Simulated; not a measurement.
# Run, ZrCl₄

input.yaml

```yaml
crystal:
  lattice:
    - [6.441291, 0.0, 0.0]
    - [0.0, 7.500494, 0.0]
    - [-2.093799, 0.0, 5.978948]
  atoms:
    - { symbol: Cl, position: [0.2263, 0.1076, 0.9978] }
    - { symbol: Cl, position: [0.7737, 0.1076, 0.5022] }
    - { symbol: Cl, position: [0.7737, 0.8924, 0.0022] }
    - { symbol: Cl, position: [0.2263, 0.8924, 0.4978] }
    - { symbol: Zr, position: [0.0, 0.1641, 0.25] }
    - { symbol: Zr, position: [0.0, 0.8359, 0.75] }
    - { symbol: Cl, position: [0.7448, 0.3629, 0.0205] }
    - { symbol: Cl, position: [0.2552, 0.3629, 0.4795] }
    - { symbol: Cl, position: [0.2552, 0.6371, 0.9795] }
    - { symbol: Cl, position: [0.7448, 0.6371, 0.5205] }
  symmetry: { tolerance: 0.0003 }
kpoints:
  mp_grid: { grid: [4, 4, 5], shift: [0, 0, 0] }
  band_path:
    path:
      - [0.0, 0.0, 0.0]
      - [0.0, 0.5, 0.0]
      - [0.0, 0.5, 0.5]
      - [0.0, 0.0, 0.5]
      - [0.0, 0.0, 0.0]
      - [-0.5, 0.0, 0.5]
      - [-0.5, 0.5, 0.5]
      - [0.0, 0.5, 0.0]
      - [-0.5, 0.5, 0.0]
      - [-0.5, 0.0, 0.0]
      - [0.0, 0.0, 0.0]
    npoints: 6
magnetization:
  spin_polarized: false
scf:
  occupations: { method: fermi_dirac, width: 0.0149 }
  lower_state_search: "off"
  max_iter: 200
hamiltonian:
  pseudopotentials: { kind: paw }
  xc: r2scan
basis:
  ecutwfc: 500
  fft_grid_basis: typed
output:
  forces: true
  stress: true
  eigenvalues: true
  bader: true
  populations: true
  elf: true
  write_potential: true
  volumetric_format: npy
  dos:
    e_range: [-12, 8]
    de: 0.05
    projected: { site_lists: { Cl: [Cl], Zr: [Zr] } }
checkpoint:
  read: saved_state
```

The run starts from an earlier solution of this cell. 

Excerpt of what it printed:

```
Free energy (F): -17079.2270 eV
Harris-Foulkes:  -17079.2270 eV  (|F-HF|=7.49e-9)
Internal energy: -17079.2270 eV  (E = F + TS)
E sigma→0 (E₀):  -17079.2270 eV
Fermi energy:    3.0363 eV
--- Per-component energies (eV) ---
  E_band       = -729.1647
  E_kinetic    = 1941.9997
  E_local      = -4844.3528  (includes V_loc(G=0)·N_el)
  E_nonlocal   = 379.4123
  E_hartree    = 1664.0939
  E_xc         = -1142.1665
  E_vxc        = -1496.6917  (∫ρ·V_xc dr)
  E_paw        = -11270.7145  (= ΣΔE_a)
  E_vpaw       = -119.5311  (= ΣTr[D̂ρ^β])
  E_aug_tail   = 0.0003  (compensation charges beyond the density's cutoff)
  E_vtau       = 81.8114  (kinetic-family band-sum trace: ∫τ·v_τ [+ j·A + Jᵃ·Aᵃ] dr)
  E_ewald      = -3806.0788
  E_core_change = -1.4207  (= ΣΔE_core)
  E_smearing   =  0.0000  (= −TS)
--- Forces (eV/Å), atoms counted from 1 ---
  atom   1  Cl    -0.2018    -0.0410     0.0707
  atom   2  Cl     0.2018    -0.0410    -0.0707
  atom   3  Cl     0.2018     0.0410    -0.0707
  atom   4  Cl    -0.2018     0.0410     0.0707
  atom   5  Zr     0.0000     0.0490     0.0000
  atom   6  Zr     0.0000    -0.0490     0.0000
  atom   7  Cl     0.1104    -0.1381     0.1306
  atom   8  Cl    -0.1104    -0.1381    -0.1306
  atom   9  Cl    -0.1104     0.1381    -0.1306
  atom  10  Cl     0.1104     0.1381     0.1306
--- Stress (GPa, compression-positive) ---
       -0.8294       0.0000       0.1735
        0.0000      -0.6343       0.0000
        0.1735       0.0000      -0.9041
  P = ⅓ Tr σ = -0.7893 GPa (-7.893 kbar)
--- Löwdin populations: 10 sites ---
  site symbol       q [e]
     0     Cl      7.2920
     1     Cl      7.2920
     2     Cl      7.2920
     3     Cl      7.2920
     4     Zr     10.7925
     5     Zr     10.7925
     6     Cl      7.2281
     7     Cl      7.2281
     8     Cl      7.2281
     9     Cl      7.2281
  spilling = 0.0042 (of n_electrons = 80.0000)
--- Bader charges: 10 sites ---
  site symbol  charge [e]  shift [e]
     0     Cl     -0.6542     0.0003
     1     Cl     -0.6542     0.0003
     2     Cl     -0.6542     0.0003
     3     Cl     -0.6542     0.0003
     4     Zr      2.4196     0.0009
     5     Zr      2.4196     0.0009
     6     Cl     -0.5556     0.0002
     7     Cl     -0.5556     0.0002
     8     Cl     -0.5556     0.0002
     9     Cl     -0.5556     0.0002
```

Origin: a database entry at a rescaled volume.

Cost: the run behind this (10 atoms in its input) took 1.9 min (wall time) on one thread (processor not recorded). The program was a development build.
